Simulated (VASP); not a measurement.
# PbSe (Clausthalite) (Fm-3m) in VASP: further runs

Aim: see how the results for PbSe (Clausthalite) move with the level of theory and the settings. Levels: PBE, HSE06. Tasks: single point.

All numbers are computed with VASP 6.6.1; they aren't measurements. Logs are shortened: lines on timing, memory, paths and dates and some standing lists are left out, and cuts for length are marked.

**What was measured.**

A printed reference work, monograph reports, for a bulk crystal of PbSe at 4.2 K: band gap 0.15 eV (direct).

How close the calculation comes is told below.

### 1 The cell of the first run

The structure is cubic, space group Fm-3m (No. 225). The conventional cell has a = 6.139 Å, b = 6.139 Å, c = 6.139 Å, α = 90.00°, β = 90.00°, γ = 90.00°. Pb (site symmetry m-3m) has 6 Se at 3.07 Å within 4.0 Å. Se (site symmetry m-3m) has 6 Pb at 3.07 Å within 4.0 Å.

### 2 Single point, PBE

Input file INCAR:

```
SYSTEM = PbSe
PREC = Accurate ; ENCUT = 500
EDIFF = 1E-6 ; ISMEAR = 0
SIGMA = 0.01 ; LREAL = .False.
LASPH = .True. ; NELM = 120
ALGO = Normal ; ISIF = 2
LWAVE = .False. ; LCHARG = .False.
GGA = PE ; NBANDS = 17
GGA_COMPAT = .False.
```

Input file KPOINTS:

```
Automatic mesh
0
Gamma
  14 14 14
  0 0 0
```

Input file POSCAR:

```
PbSe
1.0
    0.0000000000      3.0696893610      3.0696893610
    3.0696893610      0.0000000000      3.0696893610
    3.0696893610      3.0696893610      0.0000000000
Pb Se
1 1
Direct
    0.0000000000      0.0000000000      0.0000000000
    0.5000000000      0.5000000000      0.5000000000
```

Potentials or basis: VASP PAW PBE potentials, release 64 (Pb_d, Se).

The run is started by

```bash
cat potpaw_PBE.64/Pb_d/POTCAR potpaw_PBE.64/Se/POTCAR > POTCAR
mpirun -np 1 vasp_std > vasp.out
```

OUTCAR:

```text
SYSTEM = PbSe
   PREC = Accurate
   ENCUT = 500
   EDIFF = 1E-6
   ISMEAR = 0
   LREAL = .False.
   LASPH = .True.
   NELM = 120
   ISIF = 2
   GGA = PE

 ion  position               nearest neighbor table
   1  0.000  0.000  0.000-   2 3.07   2 3.07   2 3.07   2 3.07   2 3.07   2 3.07
   2  0.500  0.500  0.500-   1 3.07   1 3.07   1 3.07   1 3.07   1 3.07   1 3.07

  LATTYP: Found a face centered cubic cell.
 ALAT       =     6.1393787220

  Lattice vectors:

 A1 = (   0.0000000000,   3.0696893610,   3.0696893610)
 A2 = (   3.0696893610,   0.0000000000,   3.0696893610)
 A3 = (   3.0696893610,   3.0696893610,   0.0000000000)

Analysis of symmetry for initial positions (statically):
=====================================================================
 Subroutine PRICEL returns:
 Original cell was already a primitive cell.

 Routine SETGRP: Setting up the symmetry group for a
 face centered cubic supercell.

 Subroutine GETGRP returns: Found 48 space group operations
 (whereof 48 operations were pure point group operations)
 out of a pool of 48 trial point group operations.

The static configuration has the point symmetry O_h .

Analysis of symmetry for dynamics (positions and initial velocities):
=====================================================================
 Subroutine PRICEL returns:
 Original cell was already a primitive cell.

 Routine SETGRP: Setting up the symmetry group for a
 face centered cubic supercell.

 Subroutine GETGRP returns: Found 48 space group operations
 (whereof 48 operations were pure point group operations)
 out of a pool of 48 trial point group operations.

The dynamic configuration has the point symmetry O_h .

 Subroutine INISYM returns: Found 48 space group operations
 (whereof 48 operations are pure point group operations),
 and found     1 'primitive' translations

----------------------------------------------------------------------------------------

                                     Primitive cell

  volume of cell :      57.8513

  direct lattice vectors                    reciprocal lattice vectors
     0.000000000  3.069689361  3.069689361    -0.162882931  0.162882931  0.162882931
     3.069689361  0.000000000  3.069689361     0.162882931 -0.162882931  0.162882931
     3.069689361  3.069689361  0.000000000     0.162882931  0.162882931 -0.162882931

[... 73 lines left out ...]
 SYSTEM =  PbSe
   PREC   = accura    normal or accurate (medium, high low for compatibility)
   ISTART =      0    job   : 0-new  1-cont  2-samecut
   ICHARG =      2    charge: 1-file 2-atom 10-const
   ISPIN  =      1    spin polarized calculation?
   LNONCOLLINEAR =      F non collinear calculations
   LSORBIT =      F    spin-orbit coupling
   LASPH  =      T    aspherical Exc in radial PAW
   ENCUT  =  500.0 eV  36.75 Ry    6.06 a.u.   7.92  7.92  7.92*2*pi/ulx,y,z
   NELM   =    120;   NELMIN=  2; NELMDL= -5     # of ELM steps
   EDIFF  = 0.1E-05   stopping-criterion for ELM
   LREAL  =      F    real-space projection
   EDIFFG = 0.1E-04   stopping-criterion for IOM
   NSW    =      0    number of steps for IOM
   IBRION =     -1    ionic relax: 0-MD 1-quasi-New 2-CG
   NFREE  =      0    steps in history (QN), initial steepest desc. (CG)
   ISIF   =      2    stress and relaxation
   ISYM   =      2    0-nonsym 1-usesym 2-fastsym
   POTIM  = 0.5000    time-step for ionic-motion
   TEBEG  =    0.0;   TEEND  =   0.0 temperature during run
   PSTRESS=    0.0 pullay stress
   NELECT =      20.0000    total number of electrons
   NUPDOWN=      -1.0000    fix difference up-down
   EMIN   =  10.00;   EMAX   =-10.00  energy-range for DOS
   EFERMI =   0.00;   METHOD = LEGACY
   ISMEAR =     0;   SIGMA  =   0.01  broadening in eV -4-tet -1-fermi 0-gaus
   EFERMI_NEDOS =   21; number of points for ismear=-14 and -15
   IALGO  =     38    algorithm
   IMIX   =      4    mixing-type and parameters
     AMIX     =   0.40;   BMIX     =  1.00
     AMIX_MAG =   1.60;   BMIX_MAG =  1.00
  volume/ion in A,a.u.               =      28.93       195.20
  Fermi-wavevector in a.u.,A,eV,Ry     =   1.148983  2.171264 17.961905  1.320163
  Thomas-Fermi vector in A             =   2.285655
   LORBIT       =      0    0 simple, 1 ext, 2 COOP (PROOUT), +10 PAW based schemes
   GGA     = PE    functional components
   LHFCALC =     F    Hartree Fock is set to
   AEXX    =    0.0000 exact exchange contribution
   IVDW    =     0    specifies the selected vdW correction
   LEPSILON=     F    determine dielectric tensor
   LRPA    =     F    only Hartree local field effects (RPA)
 non-spin polarized calculation
 Gauss-broadening in eV      SIGMA  =   0.01
  energy-cutoff  :      500.00
  volume of cell :       57.85
 maximum number of plane-waves:      1483
   NGX = 15   NGY = 15   NGZ = 15

 number of electron      19.9999997 magnetization

 Free energy of the ion-electron system (eV)
  ---------------------------------------------------
  ext. energy  EPLUGINS =         0.00000000
  ---------------------------------------------------
  free energy    TOTEN  =        -8.18441779 eV

  energy without entropy =       -8.18441779  energy(sigma->0) =       -8.18441779

 E-fermi :   4.9951     XC(G=0):  -9.4890

 val. band max:        4.9537715116   @ k =   0.5000   0.0000   0.0000
 cond. band min:       5.2740216161   @ k =   0.5000   0.0000   0.0000
 fundamental gap:      0.3202501045
 Fermi energy:         4.9950631316

 k-point     1 :       0.0000    0.0000    0.0000
  band No.  band energies     occupation
      1     -11.8627      2.00000
      2     -11.8627      2.00000
      3     -11.8627      2.00000
      4     -11.8582      2.00000
      5     -11.8582      2.00000
      6      -8.5586      2.00000
[... 457 lines left out ...]
      4     -11.8468      2.00000
      5     -11.8405      2.00000
      6      -8.0303      2.00000
[... 9 lines left out ...]
     16      13.8003      0.00000
     17      15.3548      0.00000

 [... further k-points ...]
[... 5 lines left out ...]
  --------------------------------------------------------------------------------------
  -------------------------------------------------------------------------------------
  Total        0.6941541      0.6941541      0.6941541      0.0000000      0.0000000      0.0000000
  in kB       19.2244166     19.2244166     19.2244166      0.0000000      0.0000000      0.0000000
  external PRESSURE =      19.2244166 kB  Pullay stress =       0.0000000 kB

 VOLUME and BASIS-vectors are now :
 -----------------------------------------------------------------------------
  energy-cutoff  :      500.00
  volume of cell :       57.85
      direct lattice vectors                 reciprocal lattice vectors
     0.000000000  3.069689361  3.069689361    -0.162882931  0.162882931  0.162882931
     3.069689361  0.000000000  3.069689361     0.162882931 -0.162882931  0.162882931
     3.069689361  3.069689361  0.000000000     0.162882931  0.162882931 -0.162882931

 POSITION                                       TOTAL-FORCE (eV/Angst)
 -----------------------------------------------------------------------------------
      0.00000      0.00000      0.00000         0.000000     -0.000000      0.000000
      3.06969      3.06969      3.06969         0.000000      0.000000     -0.000000
 -----------------------------------------------------------------------------------
    total drift:                                0.000000     -0.000000     -0.000000

  FREE ENERGIE OF THE ION-ELECTRON SYSTEM (eV)
  ---------------------------------------------------
  free  energy   TOTEN  =        -8.1844177944 eV

  energy  without entropy=       -8.1844177944  energy(sigma->0) =       -8.18441779
```

Wall time 82 s (1 thread of AMD EPYC 7R43 (Zen 3), shared host); peak memory 0.21 GiB.

What came out:

```yaml
Free_energy: -8.1844 eV
Pressure: 1.9 GPa
Band_gap_on_the_k_mesh: 0.32 eV, direct
```

Caveat: spin-orbit coupling is left out, which moves the levels of the heavy elements.

### 3 Single point, HSE06

POSCAR is that of step 2.

Input file INCAR.step1:

```
SYSTEM = PbSe
PREC     = Accurate       ! precision mode
ENCUT    = 400            ! plane-wave cutoff, eV
EDIFF    = 1E-5           ! SCF threshold, eV
ISMEAR   = 0              ! smearing method
SIGMA    = 0.01           ! smearing width, eV
LREAL    = .FALSE.        ! projectors in reciprocal space
LASPH    = .TRUE.         ! aspherical terms in the spheres
NELM     = 120            ! most SCF steps
ALGO     = Normal         ! electronic algorithm
ISIF     = 2              ! what is computed and relaxed
LWAVE    = .TRUE.         ! write WAVECAR
LCHARG   = .FALSE.        ! write CHGCAR
NBANDS   = 17             ! bands
GGA      = PE             ! functional
GGA_COMPAT= .FALSE.
```

Input file INCAR.step2:

```
SYSTEM = PbSe
PREC     = Accurate       ! precision mode
ENCUT    = 400            ! plane-wave cutoff, eV
EDIFF    = 1E-6           ! SCF threshold, eV
ISMEAR   = 0              ! smearing method
SIGMA    = 0.01           ! smearing width, eV
LREAL    = .FALSE.        ! projectors in reciprocal space
LASPH    = .TRUE.         ! aspherical terms in the spheres
NELM     = 120            ! most SCF steps
ALGO     = Normal         ! electronic algorithm
ISIF     = 2              ! what is computed and relaxed
LWAVE    = .FALSE.        ! write WAVECAR
LCHARG   = .FALSE.        ! write CHGCAR
GGA      = PE             ! functional
LHFCALC  = .TRUE.         ! exact exchange
HFSCREEN = 0.2079         ! screening, 1/A
PRECFOCK = Normal       
NBANDS   = 17             ! bands
ISTART   = 1            
GGA_COMPAT= .FALSE.
```

Input file KPOINTS:

```
Automatic mesh
0
G
  4 4 4
  0 0 0
```

Potentials or basis: VASP PAW PBE potentials, release 64 (Pb_d, Se).

The run is started by

```bash
cat potpaw_PBE.64/Pb_d/POTCAR potpaw_PBE.64/Se/POTCAR > POTCAR
cp INCAR.step1 INCAR
mpirun -np 1 vasp_std > vasp.out
cp INCAR.step2 INCAR
mpirun -np 1 vasp_std > vasp.out
```

OUTCAR:

```text
SYSTEM = PbSe
   PREC = Accurate
   ENCUT = 400
   EDIFF = 1E-6
   ISMEAR = 0
   LREAL = .FALSE.
   LASPH = .TRUE.
   NELM = 120
   ISIF = 2
   GGA = PE
   LHFCALC = .TRUE.
   HFSCREEN = 0.2079
   PRECFOCK = Normal
   ISTART = 1

 ion  position               nearest neighbor table
   1  0.000  0.000  0.000-   2 3.07   2 3.07   2 3.07   2 3.07   2 3.07   2 3.07
   2  0.500  0.500  0.500-   1 3.07   1 3.07   1 3.07   1 3.07   1 3.07   1 3.07

  LATTYP: Found a face centered cubic cell.
[... 341 lines left out ...]

  FORCE on cell =-STRESS in cart. coord.  units (eV):
  Direction    XX          YY          ZZ          XY          YZ          ZX
  --------------------------------------------------------------------------------------
  -------------------------------------------------------------------------------------
  Total        0.2662486      0.2662486      0.2662486     -0.0000000      0.0000000     -0.0000000
  in kB        7.3736847      7.3736847      7.3736847     -0.0000000      0.0000000     -0.0000000
  external PRESSURE =       7.3736847 kB  Pullay stress =       0.0000000 kB

 VOLUME and BASIS-vectors are now :
 -----------------------------------------------------------------------------
  energy-cutoff  :      400.00
  volume of cell :       57.85
      direct lattice vectors                 reciprocal lattice vectors
     0.000000000  3.069689361  3.069689361    -0.162882931  0.162882931  0.162882931
     3.069689361  0.000000000  3.069689361     0.162882931 -0.162882931  0.162882931
     3.069689361  3.069689361  0.000000000     0.162882931  0.162882931 -0.162882931

 POSITION                                       TOTAL-FORCE (eV/Angst)
 -----------------------------------------------------------------------------------
      0.00000      0.00000      0.00000        -0.000000     -0.000000      0.000000
      3.06969      3.06969      3.06969         0.000000      0.000000     -0.000000
 -----------------------------------------------------------------------------------
    total drift:                                0.000005      0.000002      0.000004

  FREE ENERGIE OF THE ION-ELECTRON SYSTEM (eV)
  ---------------------------------------------------
  free  energy   TOTEN  =        -9.7245823591 eV

  energy  without entropy=       -9.7245823591  energy(sigma->0) =       -9.72458236
```

OUTCAR.step1:

```text
SYSTEM = PbSe
   PREC = Accurate
   ENCUT = 400
   EDIFF = 1E-5
   ISMEAR = 0
   LREAL = .FALSE.
   LASPH = .TRUE.
[... 362 lines left out ...]
      0.00000      0.00000      0.00000         0.000000      0.000000      0.000000
      3.06969      3.06969      3.06969        -0.000000     -0.000000     -0.000000
 -----------------------------------------------------------------------------------
    total drift:                               -0.000000      0.000000      0.000000

  FREE ENERGIE OF THE ION-ELECTRON SYSTEM (eV)
  ---------------------------------------------------
  free  energy   TOTEN  =        -8.1752750796 eV

  energy  without entropy=       -8.1752750796  energy(sigma->0) =       -8.17527508
```

Wall time 9.6 min (1 thread of AMD EPYC 7R43 (Zen 3), shared host); peak memory 0.23 GiB.

Results:

```yaml
Free_energy: -9.7246 eV
Pressure: 0.7 GPa
Band_gap_on_the_k_mesh: 0.74 eV, direct
```

Levels at points of the mesh, in eV from the valence-band top:
```tsv
k point	band 7	band 8	band 9	band 10	band 11	band 12	band 13	band 14
(0.00, 0.00, 0.00)	-6.65	-2.14	-2.14	-2.14	5.47	5.47	5.47	7.18
(0.50, 0.00, 0.00)	-9.55	-1.73	-1.73	0.00	0.74	2.20	2.20	9.32
(0.50, 0.50, 0.00)	-7.88	-5.51	-3.61	-3.61	4.20	6.43	6.43	6.90
```

Caveat: the k points lie up to 0.44 Å⁻¹ apart; the PAW data sets were made with another functional, which shifts forces and pressure a little; spin-orbit coupling is left out, which moves the levels of the heavy elements. A k mesh can miss the band edges.

### 4 Against experiment

Step 2. A measured gap of PbSe is 0.15 eV (direct; 4.2 K; a printed reference work, monograph); the calculated 0.32 eV misses it by +0.17 eV. 2 values of this kind are on record (0.15 to 0.28 eV); this one was drawn at random. Spin-orbit coupling on Pb, Se is left out. The value is that of PBE on a finite k mesh, which can miss the band edges, without temperature or zero-point motion.
